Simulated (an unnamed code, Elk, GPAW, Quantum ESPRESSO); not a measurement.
TiAl: energy against volume and a worked fit

The structure is cubic, space group Pm-3m (No. 221). Conventional cell: a = 3.179 Å, b = 3.179 Å, c = 3.179 Å, α = 90.00°, β = 90.00°, γ = 90.00°. Around Ti (site symmetry m-3m) lie 8 Al at 2.75 Å. Around Al (site symmetry m-3m) lie 8 Ti at 2.75 Å.

The cell comes from a database or a generator and needn't be the stable form of this composition.

The cell was scaled at fixed shape and fractions and run with Quantum ESPRESSO, GBRV 1.5 LDA, cutoff 612 eV; LDA, k mesh 8 × 8 × 8 on the cell of 2 atoms, fermi-dirac occupations of 0.05 eV, no spin polarisation, no spin-orbit coupling. Energies are those that the program minimises, any entropy of the smearing included. For a metal such a mesh isn't converged to the digits shown.

```tsv
V (Å³/atom)	energy over the lowest row (meV/atom)
15.1007	0.00
15.4219	0.05
15.7432	5.07
16.0645	?
16.3858	28.27
16.7071	45.60
17.0284	66.20
```

Question: Fit the third-order Birch-Murnaghan form, give V0, B0 and B′, and predict the energy left open.

Answer: With y = (V0/V)^(2/3), E = E0 + (9 V0 B0/16) [(y - 1)³ B′ + (y - 1)² (6 - 4y)]. Least squares through the rows shown give V0 = 15.2580 Å³/atom, E0 = -0.64 meV, B0 = 125.1 GPa (1 eV/Å³ = 160.218 GPa) and B′ = 3.96, with a largest miss of 0.01 meV. At V = 16.0645 the form with these constants gives 14.64 meV; the run gave 14.62 meV an atom. Other set-ups at this level, from all their volumes (Å³/atom, GPa): Elk, all-electron APW+lo, large basis: V0 15.256, B0 125.3; GPAW, the program's PAW data sets (release 1.2.1) made for this functional: V0 15.319, B0 125; the unnamed code, all-electron LAPW, scalar-relativistic: V0 15.254, B0 125.2.

Wall times with 2 atoms in the input: LDA equation of state in the unnamed code, 99 s on one thread. The times give a sense of scale. The hosts were shared with other jobs. The unnamed code was a development build. Quantum ESPRESSO was version 7.5.
